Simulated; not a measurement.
# HfSi2: a Si atom hops into a vacancy

Aim: the barrier for Si1 to jump 2.55 Å into the empty Si site beside it, in a 2×1×2 supercell of HfSi2 with one Si atom removed. The band relaxes its own ends first.

All numbers below are computed with an electronic-structure code (DFT PBE, plane waves, PAW, scalar-relativistic, no spin polarisation).

### 1 The system as given

The cell holds 23 atoms (Hf8Si15): a = 7.450 Å, b = 7.621 Å, c = 7.387 Å, α = 90.00°, β = 90.00°, γ = 75.85°.

The empty site lies at (1.88, 0.93, -4.59) Å, and Si1 starts at (1.86, -0.88, -2.79) Å. All atoms were shaken by about 0.02 Å to break the symmetry.

The coordinates stand in the first input below.

### 2 The band

crystal.atoms is the first end and neb.final_atoms the second, which differs in Si1 alone.

The input, input.yaml:

```yaml
crystal:
  lattice:
    - [7.450252, 0.0, 0.0]
    - [1.862563, -7.390399, 0.0]
    - [0.0, 0.0, -7.387356]
  atoms:
    - { symbol: Si, position: [0.21960034, 0.11956098, 0.37722174] }
    - { symbol: Si, position: [0.27860202, 0.88415483, 0.12257137] }
    - { symbol: Hf, position: [0.05353155, 0.79070325, 0.37481485] }
    - { symbol: Hf, position: [0.44806847, 0.20954684, 0.12568723] }
    - { symbol: Si, position: [0.37335887, 0.50369182, 0.37192843] }
    - { symbol: Si, position: [0.12514348, 0.50034941, 0.12436713] }
    - { symbol: Si, position: [0.21826041, 0.11935794, 0.87912221] }
    - { symbol: Hf, position: [0.0528278, 0.7871137, 0.87523824] }
    - { symbol: Hf, position: [0.44733276, 0.21340734, 0.62776779] }
    - { symbol: Si, position: [0.37418626, 0.49898188, 0.8724892] }
    - { symbol: Si, position: [0.12292491, 0.49837936, 0.62899076] }
    - { symbol: Si, position: [0.72040921, 0.118336, 0.37326499] }
    - { symbol: Si, position: [0.7811844, 0.88178699, 0.12340931] }
    - { symbol: Hf, position: [0.54932264, 0.78608675, 0.37859134] }
    - { symbol: Hf, position: [0.94512336, 0.2135805, 0.12549193] }
    - { symbol: Si, position: [0.8793986, 0.4948395, 0.37545563] }
    - { symbol: Si, position: [0.62909772, 0.49637343, 0.12666938] }
    - { symbol: Si, position: [0.72362621, 0.11658979, 0.87836792] }
    - { symbol: Si, position: [0.780952, 0.88003057, 0.62285355] }
    - { symbol: Hf, position: [0.55219437, 0.78850255, 0.87810615] }
    - { symbol: Hf, position: [0.94783612, 0.21273006, 0.62534322] }
    - { symbol: Si, position: [0.87922752, 0.49834171, 0.87080703] }
    - { symbol: Si, position: [0.62240706, 0.5026986, 0.62532591] }
kpoints:
  mp_grid: { grid: [2, 2, 2] }
magnetization:
  spin_polarized: false
scf:
  occupations: { method: cold, width: 0.15 }
hamiltonian:
  pseudopotentials: { kind: paw }
  xc: pbe
basis:
  ecutwfc: 420
neb:
  images: 3
  relax_end_points: true
  climbing: true
  f_tol: 0.1
  max_iterations: 40
  order_check: false
  final_atoms:
    - { symbol: Si, position: [0.28367834, -0.12528656, 0.62126557] }
    - { symbol: Si, position: [0.27860202, 0.88415483, 0.12257137] }
    - { symbol: Hf, position: [0.05353155, 0.79070325, 0.37481485] }
    - { symbol: Hf, position: [0.44806847, 0.20954684, 0.12568723] }
    - { symbol: Si, position: [0.37335887, 0.50369182, 0.37192843] }
    - { symbol: Si, position: [0.12514348, 0.50034941, 0.12436713] }
    - { symbol: Si, position: [0.21826041, 0.11935794, 0.87912221] }
    - { symbol: Hf, position: [0.0528278, 0.7871137, 0.87523824] }
    - { symbol: Hf, position: [0.44733276, 0.21340734, 0.62776779] }
    - { symbol: Si, position: [0.37418626, 0.49898188, 0.8724892] }
    - { symbol: Si, position: [0.12292491, 0.49837936, 0.62899076] }
    - { symbol: Si, position: [0.72040921, 0.118336, 0.37326499] }
    - { symbol: Si, position: [0.7811844, 0.88178699, 0.12340931] }
    - { symbol: Hf, position: [0.54932264, 0.78608675, 0.37859134] }
    - { symbol: Hf, position: [0.94512336, 0.2135805, 0.12549193] }
    - { symbol: Si, position: [0.8793986, 0.4948395, 0.37545563] }
    - { symbol: Si, position: [0.62909772, 0.49637343, 0.12666938] }
    - { symbol: Si, position: [0.72362621, 0.11658979, 0.87836792] }
    - { symbol: Si, position: [0.780952, 0.88003057, 0.62285355] }
    - { symbol: Hf, position: [0.55219437, 0.78850255, 0.87810615] }
    - { symbol: Hf, position: [0.94783612, 0.21273006, 0.62534322] }
    - { symbol: Si, position: [0.87922752, 0.49834171, 0.87080703] }
    - { symbol: Si, position: [0.62240706, 0.5026986, 0.62532591] }
```

The run is started by

```console
dft run input.yaml --threads 4 --pin off --max-ram 8192MiB --backend cpu --events-out ev --progress --plain --runs-dir out
```

Before running it: what results should come out? Wanted: relaxation of the ends; barrier forwards; barrier backwards; second end relative to first; highest image.

The runs gave:

| quantity | value |
| --- | --- |
| relaxation of the ends | 0.900 eV lower, moves up to 0.44 Å; 0.950 eV lower, moves up to 0.44 Å |
| barrier forwards | 0.39 eV |
| barrier backwards | 0.39 eV |
| second end relative to first | 0.000 eV |
| highest image | 2 of 0 to 4, climbing |
| band iterations | 3 |

In words: Along this path the system climbs 0.39 eV from the first end (15 kT at 300 K), which at an assumed attempt frequency of 10^13 s⁻¹ means a rate near 10^7 s⁻¹. The ends differ by 1 meV at most. The input switches the test of curvatures off, so the top was not shown to be a first-order saddle. The top still moved by 49 meV in the last iteration, which bounds the digits to trust. In 23 atoms the vacancy feels its images, and neither cell size nor mesh was tested.

Run time: the run behind this (23 atoms in its input) took 5.1 min on 4 threads (processor not recorded). The program was a development build.
